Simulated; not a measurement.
Input and command of a plane-wave DFT calculation:

```yaml
crystal:
  lattice:
    - [5.0050012358, 0.0, 0.0]
    - [-2.5025006179, 4.3344582162, 0.0]
    - [0.0, 0.0, 4.097]
  atoms:
    - { symbol: "Y", position: [0.0, 0.0, 0.0] }
    - { symbol: Cu, position: [0.5, 0.0, 0.5] }
    - { symbol: Cu, position: [0.5, 0.5, 0.5] }
    - { symbol: Cu, position: [0.0, 0.5, 0.5] }
    - { symbol: Cu, position: [0.3333333333, 0.6666666667, 0.0] }
    - { symbol: Cu, position: [0.6666666667, 0.3333333333, 0.0] }
basis:
  ecutwfc: 420
kpoints:
  mp_grid: { grid: [9, 9, 10] }
hamiltonian:
  xc: pbe
scf:
  occupations: { method: gaussian, width: 0.1 }
output:
  forces: true
  stress: true
  eigenvalues: true
  write_density: true
  write_potential: true
  elf: true
  volumetric_format: npy
relax:
  adjacent_minimum: "off"
  f_tol: 0.005
  max_steps: 80
  cell: { stress_tol: 0.05 }
```

```bash
dft run input.yaml --threads 1 --pin off --max-ram 2560MiB --backend cpu --events-out ev --progress --plain --runs-dir out
```

Processor: Intel(R) Xeon(R) 6975P-C (Granite Rapids), 1 thread, on a host shared with other jobs.

How long does it run, and how much memory does it take?

About 72 s on 1 thread of Intel(R) Xeon(R) 6975P-C (Granite Rapids), with other jobs on the host, peak memory 0.62 GiB. It solves 64 bands at 72 k points (the mesh reduced by the symmetry that the task leaves, which can be less than the crystal's) with about 1759 plane waves (on the last cell), in 36 SCF iterations over 5 ionic steps.
